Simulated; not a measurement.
Least gaps of 7 solids at two levels of theory, each on its r2SCAN cell, computed with an electronic-structure code; one solid is withheld. Hybrids mostly run on coarser meshes. The set is drawn from solids with one anion, without Pb, Bi, Tl or Hg, whose band edges agree at both levels. Calculated for a static, non-magnetic cell.

| solid | r2SCAN (eV) | HSE06 (eV) | edges, r2SCAN |
| --- | --- | --- | --- |
| ZnCu2SnS4 (I-4) | 0.47 | 1.31 | Γ |
| CdS (zincblende) | 1.54 | 2.11 | Γ |
| InS (Pnnm) | 1.78 | 2.19 | Γ–X (0.69) → Y–Γ (0.45) |
| ZnS (zincblende) | 2.71 | 3.38 | Γ |
| ZnS (wurtzite) | 2.78 | 3.44 | Γ |
| MgS (rocksalt) | 3.46 | 3.80 | Γ → X |

Fit a straight line y = a x + b, with x the r2SCAN gap and y the HSE06 gap.
n = 6, Σx = 12.740, Σy = 16.230, Σx² = 32.805, Σxy = 39.634. Then a = (nΣxy − ΣxΣy)/(nΣx² − (Σx)²) = 0.899 and b = (Σy − aΣx)/n = +0.796 eV. The standard error of a is 0.069, and the residuals are ZnCu2SnS4 +0.09, CdS -0.07, InS -0.21, ZnS +0.15, ZnS +0.14, MgS -0.11 eV.

CdS (P6_3mc) has an r2SCAN gap of 1.63 eV. Predict its HSE06 gap.
0.899 × 1.63 + (0.796) = 2.26 eV; the run gives 2.19 eV. The miss, -0.07 eV, is within the scatter of the fitted rows (largest residual 0.21 eV).

Is the correction a rigid shift, or does it grow with the gap?
The slope, 0.899 ± 0.069, can't be told from one, so these rows are served by a rigid shift of +0.58 eV. The row-by-row corrections run from +0.34 to +0.84 eV.

No spin-orbit coupling is included; it can move band edges with weight on the heavy atoms by tenths of an eV.

Where an edge lies off the special points, it is a point of the mesh or the k point where a search put PBE's edge or least direct gap, reused for the other functionals, whose own edges may lie a little apart.

The meshes of the hybrids are coarse, so their gaps aren't converged to the digits shown.

Run times: 38 timed runs behind this (inputs of 2 to 8 atoms) took 1.1 s to 2.2 min of wall time each (median 14 s), on 2 to 4 threads of various AMD EPYC, Arm Neoverse and Intel Xeon processors, plus one NVIDIA H100 GPU for 2 of the runs. For example: PBE relaxation (7 runs), 2.3 to 55 s each on 2 to 4 threads; HSE06 single point (7 runs), 21 s to 2.2 min each on 2 to 4 threads, plus one NVIDIA H100 GPU for 2 of the runs. This isn't a like-for-like benchmark. The hosts were shared with other jobs. The program was a development build.
